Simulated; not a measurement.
# TiRh3 under changes of volume

One of the cells (13.958 Å³/atom); the others are scaled copies at fixed shape and fractional positions:

```
Rh Ti
1.0
     3.82200    0.00000    0.00000
     0.00000    3.82200    0.00000
     0.00000    0.00000    3.82200
Rh Ti
3 1
Cartesian
  1.9110 1.9110 0.0000
  1.9110 0.0000 1.9110
  0.0000 1.9110 1.9110
  0.0000 0.0000 0.0000
```

| Item | Value |
| --- | --- |
| Program | unnamed code |
| Functional | LDA |
| Potentials or basis | built-in PAW |
| Cutoff | 420 eV (not typed: the program's choice for these potentials) |
| k mesh | 7 × 7 × 7 |
| Occupations | fermi-dirac, width 0.05 eV |
| Spin | no spin polarisation |

```csv
volume (Å³/atom),energy over the lowest point (meV/atom),pressure (GPa)
13.120,5.40,6.3
13.399,0.00,0.1
13.678,4.74,-5.3
13.958,18.46,-10.2
14.237,40.17,-14.5
14.516,68.92,-18.3
14.795,?,?
```

Q: What does the run at 14.795 Å³/atom give?

A: Energy over the lowest point 103.91 meV/atom; pressure -21.7 GPa.

Worked out: A Birch-Murnaghan fit of order 3 (a polynomial in V^(-2/3)) to the other rows has its minimum at 13.40 Å³/atom with B0 = V·E''(V) = 278 GPa and B' = 4.7. It gives 103.96 meV/atom at 14.795 Å³/atom, against the run's 103.91, and -dE/dV = -21.8 GPa, against -21.7.

Energies are extrapolated to zero smearing.

Caveats: the PAW data sets come from PBE, with cores solved anew for the run's functional, which leaves a small shift of forces and pressure.

Time and hardware: 7 timed runs behind this (LDA single point; inputs of 4 atoms) took 0.62 to 0.84 s of wall time each (median 0.67 s), on 2 threads of Intel Xeon 6975P-C (Granite Rapids). Launch command: `dft run input.yaml --threads 2 --pin off --max-ram 5632MiB --backend cpu --events-out ev --progress --plain --runs-dir out`. The hosts were shared, so the times are rough. The program was a development build.
